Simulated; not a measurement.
## Levels of theory for Ta2O5 (Cmmm)

All numbers come from an electronic-structure code. The values are computed, non-magnetic, and not measurements.

The cell is a 7-atom cell of Ta2O5 (Cmmm) from a materials database; cell and atoms were relaxed with r2SCAN. Space group Cmmm (No. 65), orthorhombic; a = 3.838 Å, b = 13.034 Å, c = 3.858 Å in the conventional setting, 13.78 Å³ an atom. Around Ta lie 6 O at 1.90–2.21 Å; around O lie 2 Ta at 1.93 Å; around O lie 3 Ta at 1.99–2.21 Å; around O lie 2 Ta at 1.90 Å.

```xyz
7
Lattice="3.8378 0.0000 -0.0299 0.0000 3.8579 0.0000 -1.8681 0.0000 6.5317" Properties=species:S:1:pos:R:3 pbc="T T T"
Ta    0.9997    0.0000    5.1501
Ta    0.9701    0.0000    1.3517
O     1.0001    1.9289    5.1991
O     0.9696    1.9289    1.3027
O    -0.9152    0.0000    5.6784
O     2.8850    0.0000    0.8234
O     0.9849    0.0000    3.2509
```

On this one geometry the levels give:
```csv
level,k mesh,gap (eV),kind,edges,least direct gap (eV),rough cost
PBE,8×6×8,2.27,indirect,R → Y,2.88,40 core-seconds
PBE+SOC,8×6×8,2.24,indirect,"(-1/2, -1/2, 0.495) → Y",2.85,5 core-minutes
r2SCAN,8×6×8,2.69,indirect,"(-1/2, -1/2, 0.495) → Y",3.32,100 core-seconds
HSE06,4×4×4,3.65,indirect,"(-1/2, -1/2, 0.495) → Y",4.25,5 core-minutes
PBE0,4×4×4,4.41,indirect,"(-1/2, -1/2, 0.495) → Y",4.99,5 core-minutes
```
PBE: smearing of 0.02 eV; the others have fixed occupations.
Wave cutoffs: 420 eV, 500 eV (r2SCAN).
Points off the special ones are mesh points or PBE's searched band edges, reused at the other levels.
Costs come from shared machines and give only the order; PBE's includes the band path. The runs had 4 threads of Arm Neoverse V1 (shared host).

The HSE06 gap is indirect, 3.65 eV (k = (-1/2, -1/2, 0.495) to Y), below the direct gap of 4.25 eV at Γ. Spin-orbit coupling changes the PBE gap by -0.028 eV, to 2.24 eV.

r2SCAN covers 30 % of the step from PBE to HSE06, while HSE06 needs about 3 times r2SCAN's rough cost (on a coarser mesh). For gaps to 0.1 eV, spin-orbit coupling (up to 0.04 eV here) can be left out. All these functionals give a gap of the same kind, indirect.

r2SCAN (ground state on 6×6×6): ε∞: 4.34, 5.95 and 4.36 along x, y and z. Born charges, averaged over directions: Ta +7.85, O -3.40 to -2.87 e.

Only the levels marked +SOC include spin-orbit coupling.

Coordinates of k points refer to the reciprocal vectors of the primitive cell of the runs.
